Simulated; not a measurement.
# One atom moved along a line in Ti3Si

Theory: DFT PBEsol, scalar-relativistic, plane waves, PAW. Settings: plane waves to 420 eV, k-mesh 14×14×14 (Γ-centred), Gaussian smearing 0.15 eV. Collinear spins, started from moments 0.2, 0.2, 0.8, 0.0 μB in atom order; the magnetic state may not be the lowest. Energies are free energies at this smearing, counted from the undisturbed cell; pressure is positive in compression.

The starting cell (relaxed at this level; it needn't be the usual structure):

```
Ti Si
1.0
     0.00000    3.10797    3.10797
     3.10797    0.00000    3.10797
     3.10797    3.10797    0.00000
Ti Si
3 1
Direct
  0.75000 0.75000 0.75000
  0.25000 0.25000 0.25000
  0.00000 0.00000 0.00000
  0.50000 0.50000 0.50000
```

Atom 1 (Ti) is moved by x along the Cartesian unit vector (0.577, -0.577, -0.577); the cell and all other atoms stay fixed. The cell is metallic on the mesh throughout.

```tsv
x (Å)	ΔE (meV/cell)	force along x on the moved atoms (eV/Å)	pressure (GPa)	moment (μB/cell)
-0.1000	37.4	0.77	0.2	1.28
-0.0500	9.1	0.37	0.0	?
0.0000	0.0	0.00	0.0	1.29
0.0750	19.3	-0.51	0.1	1.28
```

Give the withheld values.

moment (μB/cell) at x (Å) = -0.0500: 1.29.

Cost: 4 runs of about 5.3 core-minutes in all, on Intel Xeon Platinum 8488C (Sapphire Rapids) (shared hosts).